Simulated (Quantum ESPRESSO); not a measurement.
# AlAs (F-43m) in Quantum ESPRESSO: settings compared, part 3 of 3

Quantum ESPRESSO 7.5.

## (5) Dielectric tensor, WC

Contents of pw.in:

```
&CONTROL
  calculation = 'scf'
  prefix = 'pwscf'
  outdir = './tmp'
  pseudo_dir = './pseudo'
  tprnfor = .true.
  tstress = .true.
  disk_io = 'low'
/
&SYSTEM
  ibrav = 0
  nat = 2
  ntyp = 2
  ecutwfc = 84
  nbnd = 15
  input_dft = 'wc'
  occupations = 'smearing'
  smearing = 'fd'
  degauss = 0.00367493
/
&ELECTRONS
  conv_thr = 4d-10
  electron_maxstep = 120
  mixing_beta = 0.5
/
ATOMIC_SPECIES
As    74.9216 As.upf
Al    26.9815 Al.upf
CELL_PARAMETERS angstrom
   0.0000000000    2.8304000000    2.8304000000
   2.8304000000    0.0000000000    2.8304000000
   2.8304000000    2.8304000000    0.0000000000
ATOMIC_POSITIONS crystal
As     0.7500000000    0.7500000000    0.7500000000
Al     0.0000000000    0.0000000000    0.0000000000
K_POINTS automatic
6 6 6 1 1 1
```

Contents of scf2.in:

```
&CONTROL
  calculation = 'scf'
  prefix = 'pwscf'
  outdir = './tmp'
  pseudo_dir = './pseudo'
  tprnfor = .true.
  tstress = .true.
  disk_io = 'low'
/
&SYSTEM
  ibrav = 0
  nat = 2
  ntyp = 2
  ecutwfc = 84
  nbnd = 15
  input_dft = 'wc'
  occupations = 'fixed'
/
&ELECTRONS
  conv_thr = 1d-13
  electron_maxstep = 120
  mixing_beta = 0.5
  startingpot = 'file'
  startingwfc = 'file'
/
ATOMIC_SPECIES
As    74.9216 As.upf
Al    26.9815 Al.upf
CELL_PARAMETERS angstrom
   0.0000000000    2.8304000000    2.8304000000
   2.8304000000    0.0000000000    2.8304000000
   2.8304000000    2.8304000000    0.0000000000
ATOMIC_POSITIONS crystal
As     0.7500000000    0.7500000000    0.7500000000
Al     0.0000000000    0.0000000000    0.0000000000
K_POINTS automatic
6 6 6 1 1 1
```

Contents of ph.in:

```
dielectric of AlAs
&INPUTPH
  prefix = 'pwscf'
  outdir = './tmp'
  tr2_ph = 1d-18
  fildyn = 'dyn'
  niter_ph = 90
  alpha_mix(1) = 0.7
  epsil = .true.
  trans = .false.
  zeu = .true.
/
0.0000000000 0.0000000000 0.0000000000
```

Potentials or basis: PseudoDojo 0.4.1 SR PBE standard.

Command:

```bash
$ OMP_NUM_THREADS=1 pw.x -in pw.in > pw.out
$ OMP_NUM_THREADS=1 pw.x -in scf2.in > scf2.out
$ OMP_NUM_THREADS=1 ph.x -in ph.in > ph.out
```

pw.out:

```text
This program is part of the open-source Quantum ESPRESSO suite
     for quantum simulation of materials; please cite
         "P. Giannozzi et al., J. Phys.:Condens. Matter 21 395502 (2009);
         "P. Giannozzi et al., J. Phys.:Condens. Matter 29 465901 (2017);
         "P. Giannozzi et al., J. Chem. Phys. 152 154105 (2020);
     in publications or presentations arising from this work. More details at

     IMPORTANT: XC functional enforced from input :
     Exchange-correlation= WC
                           (   1   4  11   4   0   0   0)
     Any further DFT definition will be discarded
     Please, verify this is what you really want

     Message from routine setup:
     using ibrav=0 with symmetry is DISCOURAGED, use correct ibrav instead

     G-vector sticks info
     --------------------
     sticks:   dense  smooth     PW     G-vecs:    dense   smooth      PW
     Sum        1333    1333    385                31879    31879    5065

     Using Slab Decomposition

     bravais-lattice index     =            0
     lattice parameter (alat)  =       7.5642  a.u.
     unit-cell volume          =     306.0343 (a.u.)^3
     number of atoms/cell      =            2
     number of atomic types    =            2
     number of electrons       =        18.00
     number of Kohn-Sham states=           15
     kinetic-energy cutoff     =      84.0000  Ry
     charge density cutoff     =     336.0000  Ry
     scf convergence threshold =      4.0E-10
     mixing beta               =       0.5000
     number of iterations used =            8  plain     mixing
     Exchange-correlation= WC
                           (   1   4  11   4   0   0   0)

     celldm(1)=   7.564177  celldm(2)=   0.000000  celldm(3)=   0.000000
     celldm(4)=   0.000000  celldm(5)=   0.000000  celldm(6)=   0.000000

     crystal axes: (cart. coord. in units of alat)
               a(1) = (   0.000000   0.707107   0.707107 )
               a(2) = (   0.707107   0.000000   0.707107 )
               a(3) = (   0.707107   0.707107   0.000000 )

     reciprocal axes: (cart. coord. in units 2 pi/alat)
               b(1) = ( -0.707107  0.707107  0.707107 )
               b(2) = (  0.707107 -0.707107  0.707107 )
               b(3) = (  0.707107  0.707107 -0.707107 )

     PseudoPot. # 1 for As read from file:
     As.upf
     Pseudo is Norm-conserving + core correction, Zval = 15.0
     Generated using ONCVPSP code by D. R. Hamann
     Using radial grid of 1358 points,  6 beta functions with:
                l(1) =   0
                l(2) =   0
                l(3) =   1
                l(4) =   1
                l(5) =   2
                l(6) =   2

     PseudoPot. # 2 for Al read from file:
     Al.upf
     Pseudo is Norm-conserving + core correction, Zval =  3.0
     Generated using ONCVPSP code by D. R. Hamann
     Using radial grid of 1876 points,  6 beta functions with:
                l(1) =   0
                l(2) =   0
                l(3) =   1
                l(4) =   1
                l(5) =   2
                l(6) =   2

     atomic species   valence    mass     pseudopotential
     As               15.00    74.92160     As( 1.00)
     Al                3.00    26.98150     Al( 1.00)

     24 Sym. Ops. (no inversion) found

   Cartesian axes

     site n.     atom                  positions (alat units)
         1        As     tau(   1) = (   1.0606602   1.0606602   1.0606602  )
         2        Al     tau(   2) = (   0.0000000   0.0000000   0.0000000  )

     number of k points=    28  Fermi-Dirac smearing, width (Ry)=  0.0037
                       cart. coord. in units 2pi/alat
        k(    1) = (   0.0589256   0.0589256   0.0589256), wk =   0.0185185
        k(    2) = (   0.1767767   0.1767767  -0.0589256), wk =   0.0555556
        k(    3) = (   0.2946278   0.2946278  -0.1767767), wk =   0.0555556
        k(    4) = (  -0.2946278  -0.2946278   0.4124790), wk =   0.0555556
        k(    5) = (  -0.1767767  -0.1767767   0.2946278), wk =   0.0555556
        k(    6) = (  -0.0589256  -0.0589256   0.1767767), wk =   0.0555556
[... 20 lines left out ...]
        k(   27) = (   0.2946278   0.2946278   0.2946278), wk =   0.0185185
        k(   28) = (  -0.2946278  -0.2946278   0.8838835), wk =   0.0555556

     Dense  grid:    31879 G-vectors     FFT dimensions: (  45,  45,  45)

     Initial potential from superposition of free atoms

     starting charge      17.9973, renormalised to      18.0000
     Starting wfcs are   13 randomized atomic wfcs +    2 random wfcs

     Self-consistent Calculation

     iteration #  1     ecut=    84.00 Ry     beta= 0.50
     Davidson diagonalization with overlap
     ethr =  1.00E-02,  avg # of iterations =  7.5

     Threshold (ethr) on eigenvalues was too large:
     Diagonalizing with lowered threshold

     Davidson diagonalization with overlap
     ethr =  3.81E-04,  avg # of iterations =  2.5

     total energy              =    -216.60250895 Ry
     estimated scf accuracy    <       0.06904103 Ry
[... 57 lines left out ...]
     iteration # 10     ecut=    84.00 Ry     beta= 0.50
     Davidson diagonalization with overlap
     ethr =  4.10E-12,  avg # of iterations =  1.0

     End of self-consistent calculation

          k = 0.0589 0.0589 0.0589 (  3927 PWs)   bands (ev):

   -27.9077 -27.9076 -27.9076 -27.8954 -27.8954  -5.4435   5.5972   6.3180
     6.3180   8.8773  10.8028  10.8416  10.8416  15.0873  15.0873

          k = 0.1768 0.1768-0.0589 (  3967 PWs)   bands (ev):

   -27.9076 -27.9074 -27.9072 -27.8954 -27.8953  -5.0952   3.7581   5.4834
     6.1943   9.5460  11.0541  11.1196  12.1427  13.9676  15.0440

          k = 0.2946 0.2946-0.1768 (  3962 PWs)   bands (ev):

   -27.9074 -27.9069 -27.9069 -27.8953 -27.8952  -4.3995   1.6162   5.0662
     5.7412   9.1186  11.1609  11.2842  13.8111  15.0502  15.8150

          k =-0.2946-0.2946 0.4125 (  3973 PWs)   bands (ev):
[... 16 lines left out ...]
   -27.9079 -27.9070 -27.9070 -27.8956 -27.8951  -4.9237   3.5222   5.3295
     5.3476   9.4932  10.4436  12.1598  12.4974  13.7931  16.0995

          k = 0.4125 0.1768-0.0589 (  3979 PWs)   bands (ev):

   -27.9079 -27.9066 -27.9065 -27.8956 -27.8950  -4.3449   2.1455   4.2651
     5.0362   9.5132  10.7769  11.8296  13.3765  15.4703  17.3958

          k =-0.1768-0.4125 0.5303 (  3983 PWs)   bands (ev):
[... 6 lines left out ...]
   -27.9074 -27.9068 -27.9065 -27.8954 -27.8951  -4.1402   1.7198   3.6916
     5.2526  10.1173  10.9162  12.3109  13.0720  14.9733  16.7206

          k = 0.0589-0.1768 0.2946 (  3968 PWs)   bands (ev):

   -27.9077 -27.9070 -27.9070 -27.8955 -27.8952  -4.7738   2.8954   4.8618
     5.7520   9.9146  10.6726  11.9712  12.1492  14.1970  16.0483

          k = 0.5303 0.0589 0.0589 (  3995 PWs)   bands (ev):
[... 6 lines left out ...]
   -27.9081 -27.9062 -27.9058 -27.8958 -27.8947  -3.5906   1.1921   3.4638
     4.1512   8.6987  10.0674  14.0865  15.5759  16.2558  18.1079

          k = 0.0589-0.4125 0.5303 (  3989 PWs)   bands (ev):

   -27.9074 -27.9067 -27.9061 -27.8955 -27.8950  -3.6915   1.3164   3.0010
     4.6241   9.3891  12.0498  13.1102  13.9187  14.5604  16.4691

          k = 0.1768-0.2946 0.4125 (  3977 PWs)   bands (ev):

   -27.9074 -27.9068 -27.9066 -27.8954 -27.8951  -4.1069   1.2349   4.4575
     5.3186   9.5827  10.6789  11.9952  13.6995  15.6889  16.8987

          k =-0.6482 0.0589 0.0589 (  3984 PWs)   bands (ev):

   -27.9084 -27.9058 -27.9058 -27.8960 -27.8946  -3.6066   1.0889   3.9666
     4.2871   7.9750   8.9930  15.9321  16.0361  17.4199  18.4274

          k =-0.5303 0.1768-0.0589 (  3992 PWs)   bands (ev):

   -27.9080 -27.9063 -27.9061 -27.8958 -27.8948  -3.8983   1.5510   3.7683
     4.4484   8.9927  10.3299  12.8572  14.7414  16.6332  17.7688

          k =-0.4125 0.0589 0.0589 (  3992 PWs)   bands (ev):

   -27.9081 -27.9065 -27.9065 -27.8958 -27.8949  -4.4605   2.5046   4.6851
     4.8432   8.8248   9.9403  13.1519  13.6581  15.1724  17.0563

          k = 0.1768 0.1768 0.1768 (  3966 PWs)   bands (ev):
[... 31 lines left out ...]
   -27.9075 -27.9067 -27.9058 -27.8956 -27.8949  -3.5742   1.3146   3.1249
     3.8983  10.0153  11.5331  12.2713  13.6739  16.1874  18.1861

          k =-0.7660 0.1768 0.1768 (  3983 PWs)   bands (ev):

   -27.9078 -27.9062 -27.9061 -27.8957 -27.8948  -3.6216   1.2444   3.0390
     4.6145   8.5897  11.3444  14.1036  14.3114  15.6330  16.4713

          k = 0.2946 0.2946 0.2946 (  3957 PWs)   bands (ev):
[... 6 lines left out ...]
   -27.9073 -27.9068 -27.9066 -27.8953 -27.8952  -3.9534   1.0485   4.0900
     5.2827   9.4147  11.1033  11.9634  14.4746  15.7344  16.2087

     the Fermi energy is     7.1397 ev

!    total energy              =    -216.60877838 Ry
     estimated scf accuracy    <          2.7E-10 Ry
     smearing contrib. (-TS)   =      -0.00000000 Ry
     internal energy E=F+TS    =    -216.60877838 Ry

     The total energy is F=E-TS. E is the sum of the following terms:
     one-electron contribution =    -134.97274247 Ry
     hartree contribution      =      74.84923697 Ry
     xc contribution           =     -49.44654684 Ry
     ewald contribution        =    -107.03872604 Ry

     convergence has been achieved in  10 iterations

     Forces acting on atoms (cartesian axes, Ry/au):

     atom    1 type  1   force =     0.00000000    0.00000000    0.00000000
     atom    2 type  2   force =    -0.00000000    0.00000000    0.00000000

     Total force =     0.000000     Total SCF correction =     0.000000

     Computing stress (Cartesian axis) and pressure

          total   stress  (Ry/bohr**3)                   (kbar)     P=        7.14
   0.00004854  -0.00000000   0.00000000            7.14       -0.00        0.00
  -0.00000000   0.00004854   0.00000000           -0.00        7.14        0.00
   0.00000000   0.00000000   0.00004854            0.00        0.00        7.14

=------------------------------------------------------------------------------=
   JOB DONE.
=------------------------------------------------------------------------------=
```

What came out:

```yaml
Free_energy: -2947.1126 eV
Pressure: 0.7 GPa
Electronic_dielectric_tensor_diagonal: 9.44
Born_charges_mean_of_the_diagonal: As -2.14; Al +2.14 e
```

Levels at points of the mesh, in eV from the valence-band top:
```csv
k point,band 5,band 6,band 7,band 8,band 9,band 10,band 11,band 12,band 13,band 14
"(0.08, 0.08, 0.08)",-34.21,-11.76,-0.72,0.00,0.00,2.56,4.48,4.52,4.52,8.77
```

Electronic dielectric tensor:
```
9.44 0.00 0.00
0.00 9.44 0.00
0.00 0.00 9.44
```

Born effective charge tensors (e):
atom 1, As
```
-2.14  0.00  0.00
 0.00 -2.14  0.00
 0.00  0.00 -2.14
```
atom 2, Al
```
2.14 0.00 0.00
0.00 2.14 0.00
0.00 0.00 2.14
```

Caveat: the potentials were made for another functional, which shifts forces and pressure.

## (6) Summary

```tsv
level	potentials or basis	cutoff (eV)	form of the LDA correlation	pressure (GPa)
LDA	PseudoDojo 0.4.1 SR LDA standard	1088	PW92	-1.5
PBE	PseudoDojo 0.4.1 SR PBE standard	1143	-	2.6
PBEsol	PseudoDojo 0.4.1 SR PBEsol standard	1143	-	0.5
WC	PseudoDojo 0.4.1 SR PBE standard	1143	-	0.7
```

Alike in all rows: task dielectric tensor; no spin polarisation; cell as given; k mesh 6 × 6 × 6, shifted; smearing fermi-dirac 0.05 eV.

Caveats: the potentials were made for another functional, which shifts forces and pressure (some runs).

Total energies depend on the potentials used, so only differences within one code and one set of settings carry meaning.

## (7) Comparison with measurements

Step 2. A measured high-frequency dielectric constant of AlAs is 8.16 (a printed reference work, textbook); the calculated 9.55 misses it by +17.1 %.

Step 3. Measured high-frequency dielectric constant of AlAs: 8.16 (a printed reference work, textbook). This calculation gives 9.28 (+13.7 %).

Step 4. Against the measured high-frequency dielectric constant of AlAs, 8.16 (a printed reference work, textbook), the calculated 9.47 is off by +16.1 %.

Step 5. Against the measured high-frequency dielectric constant of AlAs, 8.16 (a printed reference work, textbook), the calculated 9.44 is off by +15.7 %.
